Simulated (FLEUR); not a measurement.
# MnAu under changes of volume

One of the cells (16.503 Å³/atom); the others are scaled copies at fixed shape and fractional positions:

```
Au Mn
1.0
     3.20776    0.00000    0.00000
     0.00000    3.20776    0.00000
     0.00000    0.00000    3.20776
Au Mn
1 1
Direct
  0.00000 0.00000 0.00000
  0.50000 0.50000 0.50000
```

The cell comes from a database or a generator and needn't be the stable form of this composition.

```yaml
Program: FLEUR MaX-R8.1 (later development tree)
Functional: r2SCAN
Potentials_or_basis: all-electron
Basis: FLAPW
Kmax: 4.15 1/bohr
k_mesh: 8 × 8 × 8
Occupations: fermi-dirac, width 0.05 eV
Spin: collinear spin, ferromagnetic start
Starting_moments: "[0.0, 4.001] μB"
```

```tsv
volume (Å³/atom)	energy over the lowest point (meV/atom)	moment (μB per cell)
15.513	31.16	4.26
15.843	13.88	4.27
16.503	0.00	4.30
17.164	7.30	4.37
17.494	?	?
```

Q: What does the run at 17.494 Å³/atom give?

A: Energy over the lowest point 16.72 meV/atom; moment 4.41 μB per cell.

Worked out: A Birch-Murnaghan fit of order 2 (a polynomial in V^(-2/3)) to the other rows has its minimum at 16.58 Å³/atom with B0 = V·E''(V) = 130 GPa. It gives 18.09 meV/atom at 17.494 Å³/atom, against the run's 16.72. A parabola through the other rows of the moment, of slope 0.151 μB per Å³/atom there, extrapolates to 4.42 μB, against the run's 4.41.

Energies are extrapolated to zero smearing.

Caveats: the meta-GGA is that of a development version, with a GGA for the radial functions and cores and without core tails.

Timing: 5 timed runs behind this (r2SCAN equation of state; inputs of 2 atoms) took 69 to 81 s of wall time each (median 75 s), on one thread of Intel Xeon 6975P-C (Granite Rapids). Launch command: `inpgen -f crystal.txt -profile fastHighL; fleur_MPI`. The hosts were shared, so the times are rough.
